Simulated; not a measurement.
This was printed by a script on the DFT code, driven from Python, for a comparison of functionals at one structure of TlBr, space group Fm-3m. What did the script look like? Level of theory (first run): PBEsol, PAW, the default cutoff (420 eV here), 4×4×4 k-points, fixed occupations. The script varies functional: pbesol, lda, blyp.

```cif
data_structure
_symmetry_space_group_name_H-M 'P 1'
_symmetry_Int_Tables_number 1
_cell_length_a 4.7264
_cell_length_b 4.7264
_cell_length_c 4.7264
_cell_angle_alpha 60.000
_cell_angle_beta 60.000
_cell_angle_gamma 60.000
_cell_volume 74.66
loop_
_atom_site_label
_atom_site_type_symbol
_atom_site_fract_x
_atom_site_fract_y
_atom_site_fract_z
_atom_site_occupancy
Tl1 Tl 0.00000 0.00000 0.00000 1
Br1 Br 0.50000 0.50000 0.50000 1
```

Output of `python tlbr_xc.py`:
```text
DeckWarning: basis.ecutwfc = 420 eV, auto-derived from the records' recommended cutoffs: set by Tl (normal level)
functional      F/atom (eV)    iterations    P (GPa)    k-points
pbesol           -7016.8416             7    -0.9802           8
lda              -6920.9078             7    -2.3014           8
blyp             -7134.3963             6     2.2186           8
```
(Warnings from the package without file and line.)

The script that was run (others could print the same):

`tlbr_xc.py`
```python
"""Functional comparison for TlBr (totals differ with the potentials too)."""

import dft as az
from pymatgen.core import Lattice, Structure
from pymatgen.io.ase import AseAtomsAdaptor
from tabulate import tabulate

pmg_structure = Structure(
    Lattice([(0.0, 3.34204176, 3.34204176), (3.34204176, 0.0, 3.34204176), (3.34204176, 3.34204176, 0.0)]),
    ["Tl", "Br"],
    [
        (0.0, 0.0, 0.0),
        (0.5, 0.5, 0.5),
    ],
)
system = az.Crystal.from_ase(AseAtomsAdaptor.get_atoms(pmg_structure))

job = system.calculation()
job = job.occupations("Fixed")
job = job.pseudopotentials("paw")
job = job.kpoints(density=2.3)
job = job.stress()

rows = []
for value in ["pbesol", "lda", "blyp"]:
    rep = job.functional(value).run().report
    rows.append((value, rep["free_energy_ev"] / len(rep["lattice"]["sites"]), rep["n_iterations"], sum(rep["stress_gpa"][i][i] for i in range(3)) / 3, rep["n_kpoints"]))

print(tabulate(rows, headers=["functional", "F/atom (eV)", "iterations", "P (GPa)", "k-points"], floatfmt=".4f", tablefmt="plain"))
```

From lowest to highest: LDA (-2.3 GPa), PBEsol (-1.0 GPa) and BLYP (2.2 GPa). At a fixed cell a lower pressure usually means a smaller equilibrium volume, so LDA prefers the smallest cell and BLYP the largest. Gaps by band count in the reports: PBEsol 2.05 eV, LDA 1.95 eV and BLYP 2.24 eV (Kohn-Sham values on this mesh, as a rule under measured gaps).

Pressure is positive in compression. Spin-orbit coupling, which matters for elements this heavy, is left out. This cell is a computed structure, which may not be the phase found in nature. Total energies of different functionals can't be compared; pressures, moments and gaps at this one structure can. Wall time of the script: 2.9 s on 1 thread of Intel(R) Xeon(R) 6975P-C (Granite Rapids) (shared host), peak memory 0.44 GiB.

(Lines on the test bed's own set-up are left out of the output.)
